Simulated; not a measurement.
# CaMnO3 (Pm-3m): reference runs

Aim: a first look at CaMnO3 with PBE, on the cell as given and on a disturbed one, then over a range of volumes.

Program: an electronic-structure code. These are calculated values, not measurements. Logs are shortened: lines on timing, memory, paths and dates and some standing lists are left out, and cuts for length are marked.

## Step 1: Starting point

Symmetry: Pm-3m, No. 221, cubic system. The conventional cell has a = 3.802 Å, b = 3.802 Å, c = 3.802 Å, α = 90.00°, β = 90.00°, γ = 90.00°. Mn (site symmetry m-3m) has 6 O at 1.90 Å as nearest neighbours. Around Ca (site symmetry m-3m) lie 12 O at 2.69 Å. O (site symmetry 4/mmm) is surrounded by 2 Mn at 1.90 Å.

Measurements of this composition are mostly on another form, of space group No. 62.

## Step 2: Single point, PBE, collinear spin, ferromagnetic start

input.yaml reads:

```yaml
crystal:
  lattice:
    - [3.801716, 0.0, 0.0]
    - [0.0, 3.801716, 0.0]
    - [0.0, 0.0, 3.801716]
  atoms:
    - { symbol: Mn, position: [0.0, 0.0, 0.0], spin: 4.0 }
    - { symbol: Ca, position: [0.5, 0.5, 0.5] }
    - { symbol: O, position: [0.0, 0.0, 0.5] }
    - { symbol: O, position: [0.0, 0.5, 0.0] }
    - { symbol: O, position: [0.5, 0.0, 0.0] }
hamiltonian:
  xc: pbe
  pseudopotentials: { kind: paw }
magnetization:
  spin_polarized: true
kpoints:
  mp_grid: { grid: [7, 7, 7] }
scf:
  occupations: { method: fermi_dirac, width: 0.05 }
output:
  forces: true
  stress: true
  eigenvalues: true
  write_density: true
  write_potential: true
  elf: true
  volumetric_format: npy
```

Potentials or basis: built-in PAW.

On the command line:

```bash
$ dft run input.yaml --threads 2 --pin off --max-ram 5120MiB --backend cpu --events-out ev --progress --plain --runs-dir out
```

The program printed:

```text
Warning: RAYON_NUM_THREADS=2 ignored (pool sized by the plan → 2); use --threads N
Engine: dft, aarch64-unknown-linux-gnu
Pseudopotentials: kind: paw
Pseudopotential: Mn, paw, valence charge 15, recommended cutoff 420 eV (normal), Mn.paw
Pseudopotential: Ca, paw, valence charge 10, recommended cutoff 420 eV (normal), Ca.paw
Pseudopotential: O, paw, valence charge 6, recommended cutoff 420 eV (normal), O.paw
Functional definition: PBE
  parameter kappa = 0.804
  parameter beta = 0.06672455060314922
  exchange = pbe_x(kappa = kappa, mu = beta*pi^2/3)
  correlation = pbe_c(beta = beta)
Crystal: 5 atoms, lattice volume = 54.946 Å³
Basis set: ecut = 420 eV, 1045 PW (Γ), exchange–correlation on 54×54×54 points (8 copies of the dense FFT grid, shifted against one another)
Bands: 29, of which v1, the nominal top of the filled ones, is band 22 counted from 1 (21 counted from 0)
Symmetry: 48 space group operations
Space group: Pm-3m (ITA 221), of the structure as read, at distance tolerance 3.8e-5 Å
Magnetic group: BNS 221.92 (UNI 1594), of the structure as read, at distance tolerance 3.8e-5 Å
k-points: 20 of 343
Non-local potential: Mn, projectors of the file, l = 0: 3, l = 1: 2, l = 2: 3, l = 3: 1
Non-local potential: Ca, projectors of the file, l = 0: 3, l = 1: 2, l = 2: 2
Non-local potential: O, projectors of the file, l = 0: 2, l = 1: 2, l = 2: 1
PAW form: soft (Blöchl's): semilocal exchange-correlation on the pseudo side does not see the compensation charge
PAW one-centre angular grid: Mn, 590 points (default); XC on 64 Gauss nodes
PAW one-centre angular grid: Ca, 110 points (default); XC on 64 Gauss nodes
PAW one-centre angular grid: O, 110 points (default); XC on 64 Gauss nodes
Initial density: superposition of atomic densities (chi_scale 0.1, normalization cell, long waves kept (reshape's long-wave potential 0.00 eV rms))
Starting moments: Σ|m| = 4 μB on 1 of 5 sites
Initial wavefunctions: pseudopotential atomic-orbital guess
Functional: x = pbe(κ = 0.804, μ = 0.2195149727645171), c = pbe(β = 0.06672455060314922)
SCF iter   1: F=—  HF=-7422.141036 eV  |F-HF|=—  |Δ(HF+E_count)|=         —  Δρ=5.38e-2 (↑5.38e-2 ↓5.31e-2)  dr2=2.06e0  dr2_m=8.37e-1  M=3.001 μB ∫|m|=3.202 μB  β_m=0.30  ethr=3.10e-3  ⟨swp⟩=7.7  Hψ=5508  notcnv=0
Mixer restart at iter 1: flushing history
preconditioner: auto → Kerker (q_TF=auto, 2.619 Å⁻¹)  [metal: Δε(μ)=0.051 eV  Ē_g=12.813 eV  σ=0.050 eV  W_gap=0.24  n_scr=18 (ndim 8)  ℏωp=28.8 eV  f_vac=0.000  D(μ)=1.72/eV (n_scr^D=18)]
spin=Collinear: Kerker preconditioning applied to the charge; magnetization (m = ρ↑ − ρ↓) channel mixes plain (no charge-response kernel on spin).
SCF iter   2: F=—  HF=-7421.771608 eV  |F-HF|=—  |Δ(HF+E_count)|=   3.69e-1  Δρ=3.96e-2 (↑3.96e-2 ↓3.61e-2)  dr2=9.34e-1  dr2_m=4.64e-1  M=3.000 μB ∫|m|=3.190 μB  β_m=0.64  ethr=3.10e-3  ⟨swp⟩=2.0  Hψ=1677  notcnv=0  defer=94
SCF iter   3: F=—  HF=-7421.605079 eV  |F-HF|=—  |Δ(HF+E_count)|=   1.67e-1  Δρ=1.37e-2 (↑7.22e-3 ↓1.37e-2)  dr2=2.03e-1  dr2_m=1.01e-2  M=3.019 μB ∫|m|=3.177 μB  β_m=0.61  ethr=2.17e-3  ⟨swp⟩=2.8  Hψ=2144  notcnv=0  defer=94
SCF iter   4: F=—  HF=-7421.626724 eV  |F-HF|=—  |Δ(HF+E_count)|=   2.16e-2  Δρ=4.63e-3 (↑4.63e-3 ↓3.79e-3)  dr2=1.85e-2  dr2_m=3.91e-3  M=3.007 μB ∫|m|=3.148 μB  β_m=0.80  ethr=4.71e-4  ⟨swp⟩=3.5  Hψ=2363  notcnv=0  defer=90
SCF iter   5: F=—  HF=-7421.630362 eV  |F-HF|=—  |Δ(HF+E_count)|=   3.64e-3  Δρ=1.83e-3 (↑1.83e-3 ↓9.89e-4)  dr2=3.83e-3  dr2_m=2.15e-4  M=3.012 μB ∫|m|=3.142 μB  β_m=0.78  ethr=4.29e-5  ⟨swp⟩=2.1  Hψ=2096  notcnv=0  defer=90
SCF iter   6: F=—  HF=-7421.630168 eV  |F-HF|=—  |Δ(HF+E_count)|=   1.95e-4  Δρ=8.49e-4 (↑6.23e-4 ↓8.49e-4)  dr2=8.47e-4  dr2_m=2.01e-5  M=3.008 μB ∫|m|=3.134 μB  β_m=0.89  ethr=8.90e-6  ⟨swp⟩=2.4  Hψ=2057  notcnv=0  defer=90
SCF iter   7: F=—  HF=-7421.630623 eV  |F-HF|=—  |Δ(HF+E_count)|=   4.55e-4  Δρ=2.99e-4 (↑2.42e-4 ↓2.99e-4)  dr2=1.38e-4  dr2_m=1.27e-6  M=3.008 μB ∫|m|=3.135 μB  β_m=0.95  ethr=1.97e-6  ⟨swp⟩=2.5  Hψ=1872  notcnv=0  defer=90
SCF iter   8: F=—  HF=-7421.630664 eV  |F-HF|=—  |Δ(HF+E_count)|=   4.19e-5  Δρ=9.05e-5 (↑9.05e-5 ↓8.67e-5)  dr2=1.49e-5  dr2_m=6.89e-8  M=3.009 μB ∫|m|=3.136 μB  β_m=0.97  ethr=3.20e-7  ⟨swp⟩=2.3  Hψ=1809  notcnv=0  defer=90
SCF iter   9: F=—  HF=-7421.629772 eV  |F-HF|=—  |Δ(HF+E_count)|=   8.93e-4  Δρ=6.86e-5 (↑6.86e-5 ↓5.50e-5)  dr2=7.37e-6  dr2_m=5.41e-8  M=3.009 μB ∫|m|=3.136 μB  β_m=0.99  ethr=3.47e-8  ⟨swp⟩=2.0  Hψ=2008  notcnv=0  defer=90
SCF iter  10: F=—  HF=-7421.629771 eV  |F-HF|=—  |Δ(HF+E_count)|=   2.40e-7  Δρ=1.85e-5 (↑1.39e-5 ↓1.85e-5)  dr2=4.18e-7  dr2_m=5.59e-9  M=3.009 μB ∫|m|=3.136 μB  β_m=0.92  ethr=1.71e-8  ⟨swp⟩=2.5  Hψ=1774  notcnv=0  defer=90
SCF iter  11: F=—  HF=-7421.629771 eV  |F-HF|=—  |Δ(HF+E_count)|=   1.92e-7  Δρ=5.60e-6 (↑5.00e-6 ↓5.60e-6)  dr2=4.48e-8  dr2_m=2.69e-10  M=3.009 μB ∫|m|=3.136 μB  β_m=0.96  ethr=9.71e-10  ⟨swp⟩=1.7  Hψ=1316  notcnv=0  defer=90
SCF iter  12: F=-7421.629771 eV  HF=-7421.629771 eV  |F-HF|=8.57e-10  |Δ(HF+E_count)|=   1.19e-9  Δρ=8.17e-7 (↑5.64e-7 ↓8.17e-7)  dr2=1.48e-9  dr2_m=2.39e-11  M=3.009 μB ∫|m|=3.136 μB  ethr=1.04e-10  ⟨swp⟩=10.0  Hψ=7230  notcnv=0
SCF 1 converged in 12 iterations: F = -7421.629771 eV  dr2 = 1.48e-9
SCF converged after 12 iterations
Magnetization: 3.0087 μB (23.0043 up, 19.9957 down)
Absolute magnetization: 3.1496 μB (∫|ρ↑−ρ↓|, with the PAW one-centre terms)
Spin contamination: 0.0406 ħ² per cell (⟨S²⟩ above its minimum at these occupations)
Per-site moments (μB) at R_I (Å): [(2.361202710905754, 0.784103925), (0.011283255288893922, 1.1088904050449762), (0.08022284593589038, 0.784103925), (0.08022284593589057, 0.784103925), (0.08022284593589044, 0.784103925)]
Free energy (F): -7421.629771 eV
Harris-Foulkes:  -7421.629771 eV  (|F-HF|=8.57e-10)
Internal energy: -7421.618810 eV  (E = F + TS)
E sigma→0 (E₀):  -7421.624290 eV
Entropy (-TS):   -0.010962 eV (-2.192 meV/atom)
Fermi energy:    9.844339 eV
--- Per-component energies (eV) ---
  E_band       = -392.117365
  E_kinetic    = 1102.610547
  E_local      = -3826.324753  (includes V_loc(G=0)·N_el)
  E_nonlocal   = 444.264014
  E_hartree    = 1473.691676
  E_xc         = -473.049125
  E_vxc        = -600.248202  (∫ρ·V_xc dr)
  E_paw        = -2626.977475  (= ΣΔE_a)
  E_vpaw       = -459.808574  (= ΣTr[D̂ρ^β])
  E_aug_tail   = 0.007400  (compensation charges beyond the density's cutoff)
  E_ewald      = -3515.841093
  E_smearing   = -0.010962  (= −TS)
  E_closure    = 0.000000  (closes the sum)
  Σ components = -7421.629771   (vs F -7421.629771, Δ=0.00e0)
--- Forces (eV/Å), atoms counted from 1 ---
  atom   1  Mn     0.00000000     0.00000000     0.00000000
  atom   2  Ca     0.00000000    -0.00000000    -0.00000000
  atom   3  O      0.00000000    -0.00000000     0.00000000
  atom   4  O      0.00000000    -0.00000000     0.00000000
  atom   5  O      0.00000000    -0.00000000     0.00000000
  max |Σ_I F_I| component: 4.58e-29 eV/Å
--- Stress (GPa, compression-positive) ---
       -4.598152       0.000000       0.000000
        0.000000      -4.598152       0.000000
        0.000000       0.000000      -4.598152
  P = ⅓ Tr σ = -4.5982 GPa (-45.982 kbar)
--- Band table (eV; the first three rows and the last of 40) ---
  k-point 0 ↑: bands = ["-71.5734", "-40.2634", "-40.2634", "-40.2634", "-29.3290", "-10.2932", "-10.2932", "-10.2932", "-8.6802", "-7.1236", "-7.1236", "5.5344", "5.5344", "5.5344", "7.3592", "7.3592", "7.3592", "8.2974", "8.2974", "8.2974", "8.9189", "8.9189", "8.9189", "9.5648", "9.5648", "14.6214", "14.6214", "15.4502", "16.2195"]
  k-point 1 ↑: bands = ["-71.5734", "-40.2644", "-40.2633", "-40.2633", "-29.3273", "-10.3795", "-10.2901", "-10.2901", "-8.5292", "-7.1155", "-7.1153", "5.1913", "5.5402", "5.5402", "6.9854", "6.9854", "7.3659", "8.0395", "8.1254", "8.5213", "8.5213", "9.0493", "9.0493", "9.5676", "10.5324", "14.8576", "14.9077", "15.8979", "16.2201"]
  k-point 2 ↑: bands = ["-71.5734", "-40.2665", "-40.2632", "-40.2632", "-29.3236", "-10.5451", "-10.2830", "-10.2830", "-8.1785", "-7.1329", "-7.0972", "4.4889", "5.5817", "5.5817", "6.4316", "6.4316", "7.2005", "7.3810", "7.7817", "8.5841", "8.5841", "9.4755", "9.4755", "9.5720", "11.5353", "15.4479", "15.5228", "16.2216", "16.8367"]
  k-point 19 ↓: bands = ["-68.5386", "-37.3165", "-37.3165", "-37.3165", "-29.2961", "-10.3878", "-10.3740", "-10.3740", "-7.0623", "-6.9958", "-6.9958", "3.6993", "4.8082", "4.8082", "5.2565", "5.3300", "5.3300", "9.6153", "9.6153", "9.7125", "12.4205", "12.4380", "12.4380", "15.2108", "15.2108", "15.8941", "15.9605", "15.9605", "17.0786"]
```

Run time: 3.7 s. Hardware: 2 threads of Arm Neoverse V1, shared host; peak memory 0.35 GiB.

Results:

- Free energy: -7421.6298 eV
- Pressure: -4.6 GPa
- Band gap on the k mesh: none (metal or under the smearing width)
- Net moment: 3.01 μB per cell
- Absolute moment: 3.15 μB per cell
- Site moments: Mn +2.36; Ca +0.01; O +0.08 μB

Caveat: the pressure holds a Pulay correction of +0.7 GPa for the finite cutoff; a cell with one magnetic atom can't hold antiferromagnetic order, which such compounds often take; semilocal functionals often make such compounds metallic where correlation or magnetic order opens a gap, which also shifts bond lengths. With open d or f shells a metallic result of PBE can be an artefact of self-interaction; +U or a hybrid may open a gap.

## Step 3: Single point, PBE, collinear spin, ferromagnetic start (atoms moved at random, drawn with an rms of 0.05 Å)

input.yaml reads:

```yaml
crystal:
  lattice:
    - [3.801716, 0.0, 0.0]
    - [0.0, 3.801716, 0.0]
    - [0.0, 0.0, 3.801716]
  atoms:
    - { symbol: Mn, position: [-0.006969, 0.001689, -0.003192], spin: 4.0 }
    - { symbol: Ca, position: [0.502749, 0.485097, 0.503714] }
    - { symbol: O, position: [-0.001412, 0.00023, 0.49537] }
    - { symbol: O, position: [0.000721, 0.496438, -0.006125] }
    - { symbol: O, position: [0.507944, 0.009218, 0.002953] }
hamiltonian:
  xc: pbe
  pseudopotentials: { kind: paw }
magnetization:
  spin_polarized: true
kpoints:
  mp_grid: { grid: [7, 7, 7] }
scf:
  occupations: { method: fermi_dirac, width: 0.05 }
output:
  forces: true
  stress: true
  eigenvalues: true
```

Potentials or basis: built-in PAW.

On the command line:

```bash
$ dft run input.yaml --threads 2 --pin off --max-ram 5120MiB --backend cpu --events-out ev --progress --plain --runs-dir out
```

Run time: 48 s. Hardware: 2 threads of Arm Neoverse V1, shared host; peak memory 0.71 GiB.

Results (log left out):

| Quantity | Value |
| --- | --- |
| Free energy | -7421.6187 eV |
| Pressure | -4.1 GPa |
| Largest force | 0.328 eV/Å |
| Band gap on the k mesh | none (metal or under the smearing width) |
| Net moment | 3.01 μB per cell |
| Absolute moment | 3.15 μB per cell |
| Site moments | Mn +2.32; Ca +0.01; O +0.08 μB |

Forces on the atoms (eV/Å):
```
Mn  -0.023 -0.161  0.047
Ca  -0.050  0.053 -0.051
O    0.192 -0.065  0.136
O    0.187  0.263 -0.054
O   -0.306 -0.090 -0.078
```

Stress tensor (GPa, compression positive):
```
-3.64  0.05  0.08
 0.05 -4.30 -0.06
 0.08 -0.06 -4.38
```

Levels at points of the mesh, in eV from the Fermi level:
Spin up:
```csv
k point,band 19,band 20,band 21,band 22,band 23,band 24,band 25,band 26,band 27,band 28
"(0.00, 0.00, 0.00)",-1.54,-1.54,-1.07,-0.93,-0.91,-0.26,-0.13,4.77,4.79,5.59
```
Spin down:
| k point | band 18 | band 19 | band 20 | band 21 | band 22 | band 23 |
| --- | --- | --- | --- | --- | --- | --- |
| (0.00, 0.00, 0.00) | -0.89 | -0.87 | -0.86 | 0.57 | 0.62 | 0.63 |

Caveat: the pressure holds a Pulay correction of +0.7 GPa for the finite cutoff; a cell with one magnetic atom can't hold antiferromagnetic order, which such compounds often take; semilocal functionals often make such compounds metallic where correlation or magnetic order opens a gap, which also shifts bond lengths.

## Step 4: Single point, PBE, collinear spin, ferromagnetic start, 10.33 Å³/atom (volume scaled by 0.94)

input.yaml reads:

```yaml
crystal:
  lattice:
    - [3.7241081829, 0.0, 0.0]
    - [0.0, 3.7241081829, 0.0]
    - [0.0, 0.0, 3.7241081829]
  atoms:
    - { symbol: Mn, position: [0.0, 0.0, 0.0], spin: 4.0 }
    - { symbol: Ca, position: [0.5, 0.5, 0.5] }
    - { symbol: O, position: [0.0, 0.0, 0.5] }
    - { symbol: O, position: [0.0, 0.5, 0.0] }
    - { symbol: O, position: [0.5, 0.0, 0.0] }
hamiltonian:
  xc: pbe
  pseudopotentials: { kind: paw }
magnetization:
  spin_polarized: true
kpoints:
  mp_grid: { grid: [7, 7, 7] }
scf:
  occupations: { method: fermi_dirac, width: 0.05 }
output:
  forces: true
  stress: true
  eigenvalues: true
  write_density: true
  write_potential: true
  elf: true
  volumetric_format: npy
```

On the command line:

```bash
$ dft run input.yaml --threads 2 --pin off --max-ram 5120MiB --backend cpu --events-out ev --progress --plain --runs-dir out
```

Run time: 3.8 s. Hardware: 2 threads of Arm Neoverse V1, shared host; peak memory 0.35 GiB.

It converged, with:

- Free energy: -7421.6158 eV
- Pressure: 6.6 GPa
- Band gap on the k mesh: none (metal or under the smearing width)
- Net moment: 3.00 μB per cell
- Absolute moment: 3.11 μB per cell
- Site moments: Mn +2.29; Ca +0.01; O +0.09 μB

Caveat: the pressure holds a Pulay correction of +0.7 GPa for the finite cutoff; a cell with one magnetic atom can't hold antiferromagnetic order, which such compounds often take; semilocal functionals often make such compounds metallic where correlation or magnetic order opens a gap, which also shifts bond lengths.

## Step 5: Single point, PBE, collinear spin, ferromagnetic start, 10.55 Å³/atom (volume scaled by 0.96)

input.yaml, as its differences from that of step 4:

```diff
@@ -2,5 +2,5 @@
   lattice:
-    - [3.7241081829, 0.0, 0.0]
-    - [0.0, 3.7241081829, 0.0]
-    - [0.0, 0.0, 3.7241081829]
+    - [3.750335161, 0.0, 0.0]
+    - [0.0, 3.750335161, 0.0]
+    - [0.0, 0.0, 3.750335161]
   atoms:
```

On the command line:

```bash
$ dft run input.yaml --threads 2 --pin off --max-ram 5120MiB --backend cpu --events-out ev --progress --plain --runs-dir out
```

It took 3.8 s on 2 threads of Arm Neoverse V1, shared host; peak memory 0.35 GiB.

It converged, with:

| Item | Value |
| --- | --- |
| Free energy | -7421.6462 eV |
| Pressure | 2.4 GPa |
| Band gap on the k mesh | none (metal or under the smearing width) |
| Net moment | 3.00 μB per cell |
| Absolute moment | 3.12 μB per cell |
| Site moments | Mn +2.32; Ca +0.01; O +0.09 μB |

Caveat: the pressure holds a Pulay correction of +0.7 GPa for the finite cutoff; a cell with one magnetic atom can't hold antiferromagnetic order, which such compounds often take; semilocal functionals often make such compounds metallic where correlation or magnetic order opens a gap, which also shifts bond lengths.

## Step 6: Single point, PBE, collinear spin, ferromagnetic start, 10.77 Å³/atom (volume scaled by 0.98)

input.yaml, as its differences from that of step 5:

```diff
@@ -2,5 +2,5 @@
   lattice:
-    - [3.750335161, 0.0, 0.0]
-    - [0.0, 3.750335161, 0.0]
-    - [0.0, 0.0, 3.750335161]
+    - [3.7762003587, 0.0, 0.0]
+    - [0.0, 3.7762003587, 0.0]
+    - [0.0, 0.0, 3.7762003587]
   atoms:
@@ -24,5 +24 @@
   eigenvalues: true
-  write_density: true
-  write_potential: true
-  elf: true
-  volumetric_format: npy
```

Potentials or basis: built-in PAW.

On the command line:

```bash
$ dft run input.yaml --threads 2 --pin off --max-ram 5120MiB --backend cpu --events-out ev --progress --plain --runs-dir out
```

It took 3.8 s on 2 threads of Arm Neoverse V1, shared host; peak memory 0.35 GiB.

The run converged. Its results:

* Free energy: -7421.6502 eV
* Pressure: -1.3 GPa
* Band gap on the k mesh: none (metal or under the smearing width)
* Net moment: 3.00 μB per cell
* Absolute moment: 3.13 μB per cell
* Site moments: Mn +2.34; Ca +0.01; O +0.08 μB

Caveat: the pressure holds a Pulay correction of +0.7 GPa for the finite cutoff; a cell with one magnetic atom can't hold antiferromagnetic order, which such compounds often take; semilocal functionals often make such compounds metallic where correlation or magnetic order opens a gap, which also shifts bond lengths.

[end of part 1 of 2]
